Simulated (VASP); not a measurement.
Crystal: Te2Pd (Merenskyite).

```
Te Pd
1.0
     4.03650    0.00000    0.00000
    -2.01825    3.49571    0.00000
     0.00000    0.00000    5.12620
Te Pd
2 1
Direct
  0.66667 0.33333 0.75000
  0.33333 0.66667 0.25000
  0.00000 0.00000 0.00000
```

* Program: VASP 6.6.1
* Task: relaxation of cell and atoms
* Functional: revPBE
* Potentials or basis: VASP PAW PBE potentials, release 64 (Te, Pd)
* Cutoff: 600 eV
* k mesh: 8 × 8 × 5
* Occupations: fermi-dirac, width 0.05 eV
* Spin: no spin polarisation

At the start: pressure 8.2 GPa; volume 24.11 Å³/atom.

Problem. Where does the relaxation end?

Solution. Over 11 steps the energy falls by 56.7 meV/atom and the volume is 25.88 Å³/atom (+7.3 %); space group P-3m1 (No. 164, to 0.05 Å).

Step by step:
| step | energy change (eV) | largest force (eV/Å) | pressure (GPa) | volume (Å³) |
| --- | --- | --- | --- | --- |
| 1 | 0.0000 | 1.0005 | 8.19 | 72.33 |
| 2 | 0.0071 | 0.5111 | -5.92 | 86.02 |
| 3 | -0.1653 | 0.1100 | -0.27 | 78.54 |
| 4 | -0.1654 | 0.1241 | -0.15 | 78.41 |
| 5 | -0.1653 | 0.1380 | -0.02 | 78.29 |
| 6 | -0.1673 | 0.1105 | 0.03 | 78.15 |
| 7 | -0.1698 | 0.0368 | 0.14 | 77.75 |
| 8 | -0.1697 | 0.0130 | -0.28 | 78.08 |
| 9 | -0.1699 | 0.0141 | -0.07 | 77.90 |
| 10 | -0.1700 | 0.0103 | -0.06 | 77.82 |
| 11 | -0.1702 | 0.0020 | -0.02 | 77.63 |

Final structure:
```xyz
3
Lattice="4.1265 0.0000 0.0000 -2.0632 3.5736 0.0000 0.0000 0.0000 5.2642" Properties=species:S:1:pos:R:3 pbc="T T T"
Te    2.0632    1.1912    3.8965
Te    0.0000    2.3824    1.3677
Pd    0.0000    0.0000    0.0000
```

Caveat: the PAW data sets were made with another functional, which shifts forces and pressure a little.

The revPBE cell relaxation behind this (3 atoms in its input) took 2.7 min of wall time on one MPI rank of Intel Xeon Platinum 8488C (Sapphire Rapids). Command: `mpirun -np 1 vasp_std > vasp.out`. The host was shared with other jobs.
